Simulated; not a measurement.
CuS:

```
Cu S
1.0
     3.62300    0.00000    0.00000
    -1.81150    3.13761    0.00000
     0.00000    0.00000    5.32036
Cu S
1 1
Direct
  0.33333 0.66667 0.98421
  0.66667 0.33333 0.89165
```

Measurements of this composition are mostly on another form, of space group No. 194.

Base run:

* Program: an electronic-structure code
* Functional: PBE
* Potentials or basis: all-electron LAPW, scalar-relativistic
* Cutoff: 349 eV (chosen from the basis error)
* Basis error allowed: 0.001 eV/atom
* k mesh: 9 × 9 × 5
* Occupations: gaussian, width 0.02 eV
* Spin: no spin polarisation

Its results: band gap on the k mesh none (metal or under the smearing width); pressure 1.6 GPa; largest force 0.135 eV/Å.

Q: The run is repeated on the same cell with these changes: functional from PBE to PBEsol; occupations from gaussian, width 0.02 eV to gaussian, width 0.1 eV. What comes out?

A: Band gap on the k mesh none (metal or under the smearing width); pressure -0.5 GPa; largest force 0.146 eV/Å.

Caveats: this functional lacks dispersion, which binds the layers, so the pressure and a relaxed spacing across them are unreliable; the run has no spin polarisation.

Wall time of the runs with 2 atoms in the input: PBE single point, 47 s; PBEsol single point, 49 s. They ran on one thread of Intel Xeon at 2.7 GHz. The times give a sense of scale, and aren't a controlled comparison. The hosts were shared, and the program was a development build.
